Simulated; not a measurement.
Wanted: the native input for a run.

- Task: phonons
- Functional: PBEsol
- Potentials or basis: built-in PAW
- Cutoff: 420 eV (not typed: the program's choice for these potentials)
- k mesh: 10 × 10 × 6
- Occupations: fermi-dirac, width 0.05 eV
- Spin: no spin polarisation
- q mesh: 2 × 2 × 2
- Path: [["G", "X", "S", "R", "A", "Z", "G", "Y", "X1", "A1", "T", "Y"], ["Z", "T"]]
- Points for each segment of the path: 8

The system is CuPd.

```
CELL_PARAMETERS angstrom
1.51733 -2.19697 0.00000
1.51733 2.19697 0.00000
0.00000 0.00000 4.18800
ATOMIC_POSITIONS crystal
Pd 0.50000 0.50000 0.50000
Cu 0.00000 0.00000 0.00000
```

The cell comes from a database or a generator and needn't be the stable form of this composition.

One way to write it, as run:

input.yaml

```yaml
crystal:
  lattice:
    - [1.517327, -2.19697, 0.0]
    - [1.517327, 2.19697, 0.0]
    - [0.0, 0.0, 4.187999]
  atoms:
    - { symbol: Pd, position: [0.5, 0.5, 0.5] }
    - { symbol: Cu, position: [0.0, 0.0, 0.0] }
hamiltonian:
  xc: pbesol
  pseudopotentials: { kind: paw }
kpoints:
  mp_grid: { grid: [10, 10, 6] }
scf:
  occupations: { method: fermi_dirac, width: 0.05 }
phonons:
  method: dfpt
  qmesh: [2, 2, 2]
  temperatures: { t_max: 1000, t_step: 100 }
  qpath:
    path:
      - [[0.0, 0.0, 0.0], [0.3692477319, 0.3692477319, 0.0], [0.0, 0.5, 0.0], [0.0, 0.5, 0.5], [0.3692477319, 0.3692477319, 0.5], [0.0, 0.0, 0.5], [0.0, 0.0, 0.0], [-0.5, 0.5, 0.0], [-0.3692477319, 0.6307522681, 0.0], [-0.3692477319, 0.6307522681, 0.5], [-0.5, 0.5, 0.5], [-0.5, 0.5, 0.0]]
      - [[0.0, 0.0, 0.5], [-0.5, 0.5, 0.5]]
    npoints: 8
```

Potentials or basis: built-in PAW.

Run with:

```sh
$ dft run input.yaml --threads 2 --pin off --max-ram 5632MiB --backend cpu --events-out ev --progress --plain --runs-dir out
```

Results of the run:

The band gap on the k mesh is none (metal or under the smearing width) and the highest phonon frequency is 230 cm⁻¹. The most unstable mode is 49i cm⁻¹.

Caveat: some modes are imaginary; the q mesh is small, so phonon branches between its points and thermal values are rough; some levels weren't fully converged.

Run time: 63 s on 2 threads of AMD EPYC 9R45 96-Core Processor (Zen 5), on a shared host, peak memory 0.78 GiB.
